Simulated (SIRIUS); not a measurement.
Ta2C in SIRIUS: convergence with lmax of the augmentation

Input of the first run (lmax of the augmentation 4); the others differ in this setting and in those tied to it:

sirius.json

```json
{
  "control": {
    "processing_unit": "cpu",
    "std_evp_solver_name": "lapack",
    "gen_evp_solver_name": "lapack",
    "verbosity": 2,
    "print_forces": true,
    "ortho_rf": true,
    "use_second_variation": true,
    "rmt_max": 3.0,
    "num_bands_to_print": 24,
    "save_wf": true
  },
  "parameters": {
    "electronic_structure_method": "full_potential_lapwlo",
    "xc_functionals": ["XC_GGA_X_PBE", "XC_GGA_C_PBE"],
    "core_relativity": "dirac",
    "valence_relativity": "iora",
    "num_fv_states": 41,
    "smearing": "fermi_dirac",
    "smearing_width": 0.0018374661,
    "pw_cutoff": 23,
    "gk_cutoff": 4.44,
    "lmax_apw": 4,
    "lmax_rho": 8,
    "lmax_pot": 8,
    "num_mag_dims": 0,
    "auto_rmt": 0,
    "ngridk": [7, 7, 4],
    "shiftk": [0, 0, 0],
    "num_dft_iter": 80,
    "energy_tol": 1e-07,
    "density_tol": 1e-05,
    "use_symmetry": true
  },
  "settings": {"tol_ne": 1e-10},
  "iterative_solver": {"type": "exact"},
  "mixer": {"type": "anderson", "beta": 0.5, "max_history": 8},
  "unit_cell": {
    "lattice_vectors": [[5.8693003705, 0.0, 0.0], [-2.9346501852, 5.0829632232, 0.0], [0.0, 0.0, 9.3473413028]],
    "atom_types": ["C", "Ta"],
    "atom_files": {"C": "C.json", "Ta": "Ta.json"},
    "atoms": {
      "C": [[0.0, 0.0, 0.0]],
      "Ta": [[0.6666666667, 0.3333333333, 0.74799], [0.3333333333, 0.6666666667, 0.25201]]
    }
  }
}
```

The input C.json:

```json
{
  "name": "carbon",
  "symbol": "C",
  "number": 6,
  "mass": 12.0107,
  "rmin": 1e-06,
  "rmt": 1.53,
  "nrmt": 800,
  "rinf": 14.98,
  "core": "1s",
  "valence": [
    {"basis": [{"enu": 0.26, "dme": 0, "n": 0, "auto": 0}, {"enu": 0.26, "dme": 1, "n": 0, "auto": 0}]},
    {"l": 0, "n": 1, "basis": [{"enu": 0.259, "dme": 0, "n": 0, "auto": 0}]},
    {"l": 1, "n": 2, "basis": [{"enu": 0.36, "dme": 0, "n": 0, "auto": 0}]},
    {"l": 2, "n": 3, "basis": [{"enu": 0.36, "dme": 0, "n": 0, "auto": 0}]},
    {"l": 3, "n": 4, "basis": [{"enu": 0.36, "dme": 0, "n": 0, "auto": 0}]}
  ],
  "lo": [
    {"l": 0, "basis": [{"enu": 0.259, "dme": 0, "n": 0, "auto": 0}, {"enu": 0.259, "dme": 1, "n": 0, "auto": 0}]},
    {"l": 0, "basis": [{"enu": 0.259, "dme": 1, "n": 0, "auto": 0}, {"enu": 0.259, "dme": 2, "n": 0, "auto": 0}]},
    {
      "l": 0,
      "basis": [{"enu": 0.259, "dme": 0, "n": 0, "auto": 0}, {"enu": 5.3852, "dme": 0, "n": 0, "auto": 0}]
    },
    {"l": 1, "basis": [{"enu": 0.36, "dme": 0, "n": 0, "auto": 0}, {"enu": 0.36, "dme": 1, "n": 0, "auto": 0}]},
    {"l": 1, "basis": [{"enu": 0.36, "dme": 1, "n": 0, "auto": 0}, {"enu": 0.36, "dme": 2, "n": 0, "auto": 0}]},
    {"l": 1, "basis": [{"enu": 0.36, "dme": 0, "n": 0, "auto": 0}, {"enu": 6.2552, "dme": 0, "n": 0, "auto": 0}]},
    {"l": 2, "basis": [{"enu": 0.36, "dme": 0, "n": 0, "auto": 0}, {"enu": 0.36, "dme": 1, "n": 0, "auto": 0}]},
    {"l": 2, "basis": [{"enu": 0.36, "dme": 1, "n": 0, "auto": 0}, {"enu": 0.36, "dme": 2, "n": 0, "auto": 0}]},
    {"l": 2, "basis": [{"enu": 0.36, "dme": 0, "n": 0, "auto": 0}, {"enu": 7.0241, "dme": 0, "n": 0, "auto": 0}]},
    {"l": 3, "basis": [{"enu": 0.36, "dme": 0, "n": 0, "auto": 0}, {"enu": 0.36, "dme": 1, "n": 0, "auto": 0}]}
  ],
  "free_atom": [... radial grid and density of the free atom, the start of the SCF ...]
}
```

Ta.json

```json
{
  "name": "tantalum",
  "symbol": "Ta",
  "number": 73,
  "mass": 180.94788,
  "rmin": 1e-06,
  "rmt": 2.53,
  "nrmt": 800,
  "rinf": 15.8,
  "core": "1s2s2p3s3p3d4s4p4d",
  "valence": [
    {"basis": [{"enu": 0.26, "dme": 0, "n": 0, "auto": 0}, {"enu": 0.26, "dme": 1, "n": 0, "auto": 0}]},
    {"l": 0, "n": 1, "basis": [{"enu": 0.36, "dme": 0, "n": 0, "auto": 0}]},
    {"l": 1, "n": 2, "basis": [{"enu": 0.36, "dme": 0, "n": 0, "auto": 0}]},
    {"l": 2, "n": 3, "basis": [{"enu": 0.36, "dme": 0, "n": 0, "auto": 0}]},
    {"l": 3, "n": 4, "basis": [{"enu": 0.36, "dme": 0, "n": 0, "auto": 0}]},
    {"l": 4, "n": 5, "basis": [{"enu": 0.36, "dme": 0, "n": 0, "auto": 0}]}
  ],
  "lo": [
    {"l": 0, "basis": [{"enu": 0.36, "dme": 0, "n": 0, "auto": 0}, {"enu": 0.36, "dme": 1, "n": 0, "auto": 0}]},
    {
      "l": 0,
      "basis": [{"enu": -2.1772, "dme": 0, "n": 5, "auto": 1}, {"enu": -2.1772, "dme": 1, "n": 5, "auto": 1}]
    },
    {
      "l": 0,
      "basis": [{"enu": -2.1772, "dme": 1, "n": 5, "auto": 1}, {"enu": 0.36, "dme": 0, "n": 0, "auto": 0}]
    },
    {"l": 0, "basis": [{"enu": 0.36, "dme": 0, "n": 0, "auto": 0}, {"enu": 2.8596, "dme": 0, "n": 0, "auto": 0}]},
    {"l": 1, "basis": [{"enu": 0.36, "dme": 0, "n": 0, "auto": 0}, {"enu": 0.36, "dme": 1, "n": 0, "auto": 0}]},
    {
      "l": 1,
      "basis": [{"enu": -0.9503, "dme": 0, "n": 5, "auto": 1}, {"enu": -0.9503, "dme": 1, "n": 5, "auto": 1}]
    },
    {
      "l": 1,
      "basis": [{"enu": -0.9503, "dme": 1, "n": 5, "auto": 1}, {"enu": 0.36, "dme": 0, "n": 0, "auto": 0}]
    },
    {"l": 1, "basis": [{"enu": 0.36, "dme": 0, "n": 0, "auto": 0}, {"enu": 3.2346, "dme": 0, "n": 0, "auto": 0}]},
    {"l": 2, "basis": [{"enu": 0.36, "dme": 0, "n": 0, "auto": 0}, {"enu": 0.36, "dme": 1, "n": 0, "auto": 0}]},
    {"l": 2, "basis": [{"enu": 0.36, "dme": 1, "n": 0, "auto": 0}, {"enu": 0.36, "dme": 2, "n": 0, "auto": 0}]},
    {"l": 2, "basis": [{"enu": 0.36, "dme": 0, "n": 0, "auto": 0}, {"enu": 2.7972, "dme": 0, "n": 0, "auto": 0}]},
    {"l": 3, "basis": [{"enu": 0.36, "dme": 0, "n": 0, "auto": 0}, {"enu": 0.36, "dme": 1, "n": 0, "auto": 0}]},
    {
      "l": 3,
      "basis": [{"enu": -0.4247, "dme": 0, "n": 4, "auto": 1}, {"enu": -0.4247, "dme": 1, "n": 4, "auto": 1}]
    },
    {
      "l": 3,
      "basis": [{"enu": -0.4247, "dme": 1, "n": 4, "auto": 1}, {"enu": 0.36, "dme": 0, "n": 0, "auto": 0}]
    },
    {"l": 3, "basis": [{"enu": 0.36, "dme": 0, "n": 0, "auto": 0}, {"enu": 3.9845, "dme": 0, "n": 0, "auto": 0}]},
    {"l": 4, "basis": [{"enu": 0.36, "dme": 0, "n": 0, "auto": 0}, {"enu": 0.36, "dme": 1, "n": 0, "auto": 0}]},
    {"l": 4, "basis": [{"enu": 0.36, "dme": 0, "n": 0, "auto": 0}, {"enu": 3.3596, "dme": 0, "n": 0, "auto": 0}]}
  ],
  "free_atom": [... radial grid and density of the free atom, the start of the SCF ...]
}
```

File sirius_start.json:

```json
{
  "control": {
    "processing_unit": "cpu",
    "std_evp_solver_name": "lapack",
    "gen_evp_solver_name": "lapack",
    "verbosity": 1,
    "print_forces": false,
    "ortho_rf": true,
    "use_second_variation": true,
    "rmt_max": 3.0,
    "num_bands_to_print": 24,
    "save_wf": false
  },
  "parameters": {
    "electronic_structure_method": "full_potential_lapwlo",
    "xc_functionals": ["XC_LDA_X", "XC_LDA_C_PW"],
    "core_relativity": "dirac",
    "valence_relativity": "iora",
    "num_fv_states": 41,
    "smearing": "fermi_dirac",
    "smearing_width": 0.0055123983,
    "pw_cutoff": 23,
    "gk_cutoff": 3.56,
    "lmax_apw": 4,
    "lmax_rho": 8,
    "lmax_pot": 8,
    "num_mag_dims": 0,
    "auto_rmt": 0,
    "ngridk": [3, 3, 2],
    "shiftk": [0, 0, 0],
    "num_dft_iter": 30,
    "energy_tol": 0.01,
    "density_tol": 0.05,
    "use_symmetry": true
  },
  "settings": {"tol_ne": 1e-10},
  "iterative_solver": {"type": "exact"},
  "mixer": {"type": "anderson", "beta": 0.5, "max_history": 8},
  "unit_cell": {
    "lattice_vectors": [[5.8693003705, 0.0, 0.0], [-2.9346501852, 5.0829632232, 0.0], [0.0, 0.0, 9.3473413028]],
    "atom_types": ["C", "Ta"],
    "atom_files": {"C": "C.json", "Ta": "Ta.json"},
    "atoms": {
      "C": [[0.0, 0.0, 0.0]],
      "Ta": [[0.6666666667, 0.3333333333, 0.74799], [0.3333333333, 0.6666666667, 0.25201]]
    }
  }
}
```

Potentials or basis: all-electron FP-LAPW, apw+lo standard.

Run with:

```sh
$ OMP_NUM_THREADS=1 sirius.scf --input=sirius_start.json --output=start.json
$ OMP_NUM_THREADS=1 sirius.scf --input=sirius.json --output=output.json --task=1
```

Hardware: 1 thread of Intel(R) Xeon(R) 6975P-C (Granite Rapids) (shared host).

Task: The values tried are 4, 5, 6, 8, 10, 12, 14, loosest first. From which on does the largest force stay within 0.005 eV/Å of the tightest run that finished?

Result: From 12 on.

```
lmax of the augmentation  energy less the tightest run, at zero smearing (meV/atom)  largest force (eV/Å)  SCF cycles  CPU time (s)  peak memory (GiB)
                       4                                                    -670.55                 3.710           9            75               0.43
                       5                                                    -225.37                 1.097           9            77               0.44
                       6                                                     -79.32                 0.201           9            80               0.47
                       8                                                     -11.19                 0.306           9            88               0.54
                      10                                                      -1.78                 0.396           9            98               0.62
                      12                                                      -0.15                 0.407           9           110               0.74
                      14                                                       0.00                 0.408           9           140               0.88
```

Against the tightest run, the energy stays within 1 meV/atom from 12 on. The tightest run that finished is the yardstick and may itself not be fully converged.

The run has no spin-orbit coupling, so splittings on Ta are missing.
